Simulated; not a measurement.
Crystal: TaS2.

```
Ta S
1.0
     3.33852    0.00000    0.00000
    -1.66926    2.89124    0.00000
     0.00000    0.00000   12.55107
Ta S
2 4
Direct
  0.00000 0.00000 0.75000
  0.00000 0.00000 0.25000
  0.33333 0.66667 0.37347
  0.66667 0.33333 0.87347
  0.66667 0.33333 0.62653
  0.33333 0.66667 0.12653
```

The cell is a database's computed one.

| Property | Result |
| --- | --- |
| Program | unnamed code |
| Task | relaxation of cell and atoms |
| Functional | PBE |
| Dispersion | D3(BJ) |
| Potentials or basis | built-in PAW |
| Cutoff | 420 eV (not typed: the program's choice for these potentials) |
| k mesh | 9 × 9 × 3 |
| Occupations | fermi-dirac, width 0.05 eV |
| Spin | no spin polarisation |

At the start: volume 20.19 Å³/atom.

Question: Where does the relaxation end?

Answer: It ends after 7 steps and the volume is 18.44 Å³/atom (-8.7 %); space group P6_3/mmc (No. 194, to 0.05 Å).

The path:
```
step  energy change (eV)  largest force (eV/Å)  volume (Å³)
   1              0.0000                0.2068       121.15
   2             -0.0678                0.0191       116.06
   3             -0.0943                0.0220       112.64
   4             -0.0996                0.0264       109.92
   5             -0.1003                0.0267       110.53
   6             -0.1004                0.0007       110.64
   7             -0.0993                0.0010       110.64
```

Final structure:
```yaml
crystal:
  lattice:
    - [3.30074, 0.00000, 0.00000]
    - [-1.65037, 2.85853, 0.00000]
    - [0.00000, 0.00000, 11.72674]
  atoms:
    - { symbol: Ta, position: [0.00000, 0.00000, 0.75000] }
    - { symbol: Ta, position: [0.00000, 0.00000, 0.25000] }
    - { symbol: S, position: [0.33333, 0.66667, 0.38351] }
    - { symbol: S, position: [0.66667, 0.33333, 0.88351] }
    - { symbol: S, position: [0.66667, 0.33333, 0.61649] }
    - { symbol: S, position: [0.33333, 0.66667, 0.11649] }
```

Caveat: the plane-wave basis is chosen anew once the cell has moved, so the energies of steps on either side of that aren't comparable.

Timing: the PBE+D3(BJ) cell relaxation behind this (6 atoms in its input) needed 18 s (wall time) on 2 threads of Arm Neoverse V1, with a peak memory of 0.44 GiB. The command was `dft run input.yaml --threads 2 --pin off --max-ram 5120MiB --backend cpu --events-out ev --progress --plain --runs-dir out`. The host was shared, so the time is rough. The program was a development build.
